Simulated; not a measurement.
# SrFeO3 (Pm-3m): equation of state

The task here is to estimate one member of a computed series from the others.

Method: DFT PBE, scalar-relativistic, plane waves, PAW.

Spin polarisation is switched off on purpose; where the compound carries moments, volume, stiffness and gap are then not the real material's.

## The starting structure

The structure is cubic, space group Pm-3m (No. 221). The conventional cell has a = 3.794 Å, b = 3.794 Å, c = 3.794 Å, α = 90.00°, β = 90.00°, γ = 90.00°. Around Sr (site symmetry m-3m) lie 12 O at 2.68 Å. Fe (site symmetry m-3m) is surrounded by 6 O at 1.90 Å. O (site symmetry 4/mmm) has 2 Fe at 1.90 Å and 4 Sr at 2.68 Å as nearest neighbours.

Structure file:

```cif
data_structure
_symmetry_space_group_name_H-M 'P 1'
_symmetry_Int_Tables_number 1
_cell_length_a 3.7938
_cell_length_b 3.7938
_cell_length_c 3.7938
_cell_angle_alpha 90.000
_cell_angle_beta 90.000
_cell_angle_gamma 90.000
_cell_volume 54.60
loop_
_atom_site_label
_atom_site_type_symbol
_atom_site_fract_x
_atom_site_fract_y
_atom_site_fract_z
_atom_site_occupancy
Sr1 Sr 0.00000 0.00000 0.00000 1
Fe1 Fe 0.50000 0.50000 0.50000 1
O1 O 0.00000 0.50000 0.50000 1
O2 O 0.50000 0.00000 0.50000 1
O3 O 0.50000 0.50000 0.00000 1
```

This cell comes from an earlier session at PBE: 10.921 Å³/atom at 0.00 GPa, on a 8×8×8 mesh.

Volume factors to run: 0.980, 1.020, 0.960, 1.040.

Set-up of the first run:

The input, input.yaml:

```yaml
crystal:
  lattice:
    - [3.7683354469, 0.0, 0.0]
    - [0.0, 3.7683354469, 0.0]
    - [0.0, 0.0, 3.7683354469]
  atoms:
    - { symbol: Sr, position: [0.0, 0.0, 0.0] }
    - { symbol: Fe, position: [0.5, 0.5, 0.5] }
    - { symbol: O, position: [0.0, 0.5, 0.5] }
    - { symbol: O, position: [0.5, 0.0, 0.5] }
    - { symbol: O, position: [0.5, 0.5, 0.0] }
basis:
  ecutwfc: 420
  ecutrho_ratio: 4
kpoints:
  mp_grid: { grid: [8, 8, 8] }
hamiltonian:
  xc: pbe
scf:
  occupations: { method: gaussian, width: 0.05 }
output:
  forces: true
  stress: true
  eigenvalues: true
```

Command:

```bash
$ dft run input.yaml --threads 1 --pin off --max-ram 2560MiB --backend cpu --events-out ev --progress --plain --runs-dir out
```

Among the steps run: Scaling the volume by 0.980; Scaling the volume by 1.020; Scaling the volume by 0.960; At 1.040 of the relaxed volume.

One table of the session follows, with a row left open; its other results are not shown here.

It belongs to the step «Energy and pressure against volume». 

| volume (Å³/atom) | energy (meV/atom) | pressure (GPa) |
| --- | --- | --- |
| 10.484 | 9.84 | 7.60 |
| 10.702 | 2.31 | 3.58 |
| 10.921 | 0.00 | 0.00 |
| 11.139 | ? | ? |
| 11.358 | 8.73 | -6.05 |

Estimate the missing values for volume (Å³/atom) = 11.139.

Worked estimate for «energy (meV/atom)». A straight line through the neighbours (10.921, 0.00) and (11.358, 8.73) gives 0.00 + (8.73 − 0.00) × (11.139 − 10.921) / (11.358 − 10.921) = 4.36; a parabola fitted to 3 rows on both sides gives 2.13.

**Answer.** energy (meV/atom): 2.28; pressure (GPa): -3.20. In «energy (meV/atom)» the line misses by +2.08 and the parabola by -0.15.

Time and hardware: 5 of the runs behind this (inputs of 5 atoms) took 5.7 to 73 s of wall time each (median 5.8 s), on one thread of Arm Neoverse N1. The hosts were shared, so the times are rough. The program was a development build.
